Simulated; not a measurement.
BCl3 on the (001) surface of MoS2, space group R3m (No. 160) (top face towards +c; held atoms: 1, 2, 3, 4), one molecule per 34.4 Å². Starting structure (upright, lowest atom Cl over a top S site; the molecule's atoms stand last):

```
CELL_PARAMETERS angstrom
6.30590 0.00000 0.00000
-3.15295 5.46107 0.00000
0.00000 0.00000 23.75223
ATOMIC_POSITIONS crystal
S 0.66667 0.33333 0.33681
S 0.66667 0.83333 0.33681
S 0.16667 0.33333 0.33681
S 0.16667 0.83333 0.33681
Mo 0.33333 0.16667 0.40283
Mo 0.33333 0.66667 0.40283
Mo 0.83333 0.16667 0.40283
Mo 0.83333 0.66667 0.40283
S 0.66667 0.33333 0.46884
S 0.66667 0.83333 0.46884
S 0.16667 0.33333 0.46884
S 0.16667 0.83333 0.46884
B 0.66667 0.33333 0.65114
Cl 0.66667 0.33333 0.57746
Cl 0.59108 0.06430 0.68798
Cl 0.74225 0.60237 0.68798
```

These are results of DFT PBE+D3(BJ), scalar-relativistic, plane waves, PAW, not measurements. Cutoff 420 eV; k points 3×3×1 on the computed 16-atom cell (Γ-centred); Gaussian smearing, width 0.05 eV; no spin polarisation. A dipole correction removes the field between periodic images along c.

E_ads is per molecule, from the clean relaxed slab and the free relaxed molecule; negative means bound; no zero-point or thermal terms, forces under 0.04 eV/Å, and the free molecule is spin-polarised where open-shell. Heights count from the highest slab atom.

(1) How strongly does it adsorb?

(2) Does the molecule survive, and how close does it come to the surface?

(3) How does the dipole along +c change?

Each end is the local minimum that its start leads to.

## Answers

(1) -0.24 eV.

(2) It stays whole. Its lowest atom lies 3.39 Å over the highest slab atom; shortest contacts Cl–S 3.41 Å.

(3) The dipole changes by -0.008 e·Å a cell.

Wall time of the runs, where recorded: PBE+D3(BJ) single point (3 runs, 4 to 16 atoms), 1.3 to 5.7 s each on 4 threads of Arm Neoverse V1; PBE+D3(BJ) cell relaxation (3 atoms), 31 s on one thread of Intel Xeon 6975P-C (Granite Rapids); PBE+D3(BJ) relaxation (5 runs, 4 to 16 atoms), 11 s to 6.8 min each on 4 threads of Arm Neoverse V1. Each time covers all that its run computed. The hosts were shared with other jobs. The program was a development build.
